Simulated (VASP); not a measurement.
Wanted: the native input for a VASP 6.6.1 run.

| Property | Result |
| --- | --- |
| Task | relaxation of cell and atoms |
| Functional | PBE |
| Potentials or basis | VASP PAW PBE potentials, release 64 (In_d, Au) |
| Cutoff | 600 eV |
| k mesh | 12 × 12 × 12 |
| Occupations | gaussian, width 0.1 eV |
| Spin | no spin polarisation |
| Dipole correction | no |
| Further INCAR settings | ALGO = Fast; EDIFF = 1e-07; IBRION = 2; EDIFFG = -0.01; NSW = 100; ISIF = 3 |

The structure of In2Au lies in POSCAR:

```
In2Au
1.0
    0.0000000000      3.2879912900      3.2879912900
    3.2879912900      0.0000000000      3.2879912900
    3.2879912900      3.2879912900      0.0000000000
In Au
2 1
Direct
    0.7500000000      0.7500000000      0.7500000000
    0.2500000000      0.2500000000      0.2500000000
    0.0000000000      0.0000000000      0.0000000000
```

The cell is a database's computed one.

One way to write it, as run:

INCAR

```
PREC = Accurate ; ENCUT = 600
EDIFF = 1E-7 ; ISMEAR = 0
SIGMA = 0.1 ; LREAL = False
LASPH = True ; NELM = 100
ALGO = Fast ; ISIF = 3
LWAVE = False ; LCHARG = False
GGA = PE ; IBRION = 2
NSW = 100 ; EDIFFG = -0.01
```

KPOINTS

```
regular mesh
0
Gamma
  12 12 12
```

Potentials or basis: VASP PAW PBE potentials, release 64 (In_d, Au).

The run is started by

```sh
$ cat potpaw_PBE.64/In_d/POTCAR potpaw_PBE.64/Au/POTCAR > POTCAR
$ mpirun -np 1 vasp_std > vasp.out
```

Results of the run:

```
Relaxed volume                         : 25.01 Å³/atom
Relaxed cell                           : a = 4.734 Å, b = 4.734 Å, c = 4.734 Å, α = 60.00°, β = 60.00°, γ = 60.00°
Space group after relaxing (to 0.05 Å) : Fm-3m (No. 225)
Energy gained by relaxing              : 12.7 meV/atom
Ionic steps                            : 3
Pressure after relaxing                : 0.0 GPa
Band gap on the k mesh                 : none (metal or under the smearing width)
```

It took 5.3 min on 1 thread of Intel(R) Xeon(R) Platinum 8488C (Sapphire Rapids), on a shared host, peak memory 0.34 GiB.
